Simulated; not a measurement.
TaAl3: enthalpy under pressure, worked through

All numbers below come from an electronic-structure code, DFT PBEsol, scalar-relativistic, plane waves, PAW. Run with 420 eV cutoff, 16×16×16 k-mesh, Gaussian smearing of 0.10 eV, no spin polarisation.

Starting point, cell and atoms relaxed:

```xyz
4
Lattice="-1.9146 1.9146 4.2515 1.9146 -1.9146 4.2515 1.9146 1.9146 -4.2515" Properties=species:S:1:pos:R:3 pbc="T T T"
Ta    0.0000    0.0000    4.2515
Al    0.0000    0.0000    0.0000
Al    0.0000    1.9146    2.1257
Al    1.9146    0.0000    2.1257
```

Cell and atoms were relaxed at each target pressure within the start's symmetry (I4/mmm), at zero temperature; other phases can be more stable under pressure. H = E + PV with P the target; E is the free energy at the smearing used, whose derivative the pressure is, per atom and counted from zero pressure.

Spin–orbit coupling is left out, which can shift energies with elements as heavy as these.

| P (GPa) | V (Å³/atom) | E − E0 (meV) | H − H0 (meV) |
| --- | --- | --- | --- |
| 0 | 15.584 | 0.0 | 0.0 |
| 2 | 15.364 | 1.3 | 193.1 |
| 5 | 15.070 | 7.7 | 478.0 |
| 10 | 14.623 | 28.4 | 941.0 |
| 20 | 13.893 | 95.8 | 1830.1 |
| 40 | 12.813 | 294.0 | 3493.0 |

Task: Thermodynamics gives dH/dP = V along a relaxed path. Integrate V over P by the trapezoid rule and compare with the computed enthalpies.

Result: With 1 eV/Å³ = 160.22 GPa, each step adds the mean volume times ΔP / 160.22:
```tsv
P (GPa)	∫V dP (meV)	H − H0 (meV)	difference (meV)
2	193.2	193.1	0.0
5	478.1	478.0	0.1
10	941.4	941.0	0.4
20	1831.3	1830.1	1.2
40	3498.2	3493.0	5.2
```

V(P) curves upward, so the trapezoid rule runs high; integrating a smooth curve through the same points (P as a polynomial of degree 4 in ln V) puts that excess at about 5.1 meV at 40 GPa, against the 5.2 meV found.

Task: At 40 GPa, how much of the enthalpy change is stored energy and how much is the PV term?

Result: E rises by 294 meV/atom and PV is 40 × 12.813 / 160.22 = 3199 meV/atom, so PV makes 92 % of ΔH. So between rival structures at high pressure a small difference in volume can outweigh the difference in energy: 1 % of this volume is worth 32.0 meV/atom at this pressure.

Task: What bulk modulus do the lowest pressures give?

Result: From the pressures that the runs reached, -2.00 GPa (15.815 Å³) and 2.00 GPa (15.364 Å³), B = −ΔP/Δln V = 4.00 / 0.0289 = 138 GPa, a mean over that range.

Timing: 7 of the runs behind this (inputs of 4 atoms) needed 31 to 95 s of wall time each (median 35 s), on one thread of Arm Neoverse V1 or Intel Xeon 6975P-C (Granite Rapids). Of these: PBEsol cell relaxation, 95 s. Launch command: `dft run input.yaml --threads 1 --pin off --max-ram 2560MiB --backend cpu --events-out ev --progress --plain --runs-dir out`. The hosts were shared, and the program was a development build.
